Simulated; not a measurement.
Wanted: the native input for a run.

```yaml
Task: single point
Functional: PBE
Potentials_or_basis: built-in PAW
Cutoff: "420 eV (not typed: the program's choice for these potentials)"
k_mesh: 7 × 7 × 7
Occupations: fermi-dirac, width 0.05 eV
Spin: collinear spin, program default start
Fixed_moment: 0 μB
```

The system is MnSe.

```xyz
2
Lattice="0.0000 2.7343 2.7343 2.7343 0.0000 2.7343 2.7343 2.7343 0.0000" Properties=species:S:1:pos:R:3 pbc="T T T"
Se    2.7343    2.7343    2.7343
Mn    0.0000    0.0000    0.0000
```

The cell is a database's computed one.

These files were run (other wordings do the same):

input.yaml

```yaml
crystal:
  lattice:
    - [0.0, 2.7342916492, 2.7342916492]
    - [2.7342916492, 0.0, 2.7342916492]
    - [2.7342916492, 2.7342916492, 0.0]
  atoms:
    - { symbol: Se, position: [0.5, 0.5, 0.5] }
    - { symbol: Mn, position: [0.0, 0.0, 0.0] }
hamiltonian:
  xc: pbe
  pseudopotentials: { kind: paw }
magnetization:
  spin_polarized: true
  initial_magnetization: 0.0
  spin_locking: { lock_magnetization: hard }
kpoints:
  mp_grid: { grid: [7, 7, 7] }
scf:
  occupations: { method: fermi_dirac, width: 0.05 }
  lower_state_search: "off"
output:
  forces: true
  stress: true
  eigenvalues: true
```

Potentials or basis: built-in PAW.

Launch:

```sh
$ dft run input.yaml --threads 2 --pin off --max-ram 5632MiB --backend cpu --events-out ev --progress --plain --runs-dir out
```

Results of the run:

The pressure is -18.2 GPa and the net moment is 0.00 μB per cell. The absolute moment is 0.00 μB per cell.

Caveat: the total moment is fixed, so each spin has its own Fermi level; the thresholds are loose for stress.

Run time: 1.1 s on 2 threads of Arm Neoverse V1, with other jobs on the host, peak memory 0.3 GiB.
